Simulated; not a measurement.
**HfRu: convergence with smearing width**

HfRu:

```xyz
2
Lattice="3.2330 0.0000 0.0000 0.0000 3.2330 0.0000 0.0000 0.0000 3.2330" Properties=species:S:1:pos:R:3 pbc="T T T"
Hf   -0.0171   -0.0347    0.0443
Ru    1.5897    1.6250    1.6150
```

The cell isn't the ideal one: atoms moved at random, drawn with an rms of 0.05 Å.

```yaml
Program: an electronic-structure code
Task: convergence study
Functional: PBE
Potentials_or_basis: built-in PAW earlier set
Cutoff: 840 eV
Density_cutoff: 5040 eV
k_mesh: 6 × 6 × 6
Occupations: methfessel-paxton, width 0.3 eV
Spin: no spin polarisation
```

These are the settings of the first run; the series varies smearing width, with any setting tied to it.

Hardware: 2 threads of Intel(R) Xeon(R) Processor @ 2.50GHz (Skylake/Cascade Lake) (shared host).

```csv
smearing width,"energy less the tightest run, at zero smearing (meV/atom)",pressure (GPa),largest force (eV/Å),SCF cycles,CPU time (s),peak memory (GiB)
0.3 eV,-1.05,3.48,0.400,9,45,0.51
0.2 eV,-1.02,3.51,0.397,9,46,0.51
0.15 eV,-0.84,3.50,0.398,9,49,0.51
0.1 eV,-0.37,3.49,0.399,9,47,0.51
0.05 eV,-0.05,3.46,0.400,10,48,0.51
0.025 eV,-0.01,3.42,0.401,10,48,0.51
0.01 eV,0.00,3.35,0.403,12,51,0.51
0.005 eV,0.00,3.32,0.405,12,54,0.51
```

Against the tightest run, the energy stays within 1 meV/atom from 0.15 eV on; the pressure stays within 0.1 GPa from 0.01 eV on; the largest force stays within 0.005 eV/Å from 0.025 eV on. Narrower smearing needs a denser k mesh, so at a fixed mesh the narrowest width isn't the most accurate. The tightest run that finished is the yardstick and may itself not be fully converged.

The run has no spin-orbit coupling, so splittings on Hf are missing.
